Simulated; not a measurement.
As: the effect of functional

As:

```
As
1.0
     1.82500   -5.50000    0.00000
     1.82500    5.50000    0.00000
     0.00000    0.00000    4.47000
As
4
Cartesian
  1.8250 1.2100 2.5032
  1.8250 -4.2900 4.2018
  1.8250 -1.2100 1.9668
  1.8250 4.2900 0.2682
```

This isn't the form of As at room conditions, which is rhombohedral.

Alike in all runs:

| Quantity | Value |
| --- | --- |
| Program | unnamed code |
| Task | band structure |
| Potentials or basis | all-electron LAPW, scalar-relativistic |
| Cutoff | 275 eV (chosen from the basis error) |
| Basis error allowed | 0.002 eV/atom |
| k mesh | 8 × 8 × 6 |
| Occupations | fermi-dirac, width 0.05 eV |
| Spin | no spin polarisation |

Task: One run gave: pressure -1.9 GPa; largest force 0.19 eV/Å. Which functional did it use?
A. r2SCAN
B. PBEsol
C. LDA
D. PBE

Result: C.

```csv
functional,pressure (GPa),largest force (eV/Å)
PBE,3.0,0.13
LDA,-1.9,0.19
PBEsol,-0.3,0.11
r2SCAN,1.4,0.38
```

Cost: 4 timed runs behind this (inputs of 4 atoms) took 1.8 min of wall time each, on 2 threads of Arm Neoverse N1. Among them: PBE band structure, 1.8 min; LDA band structure, 1.8 min. The times give a sense of scale, and aren't a controlled comparison. The hosts were shared, and the program was a development build.
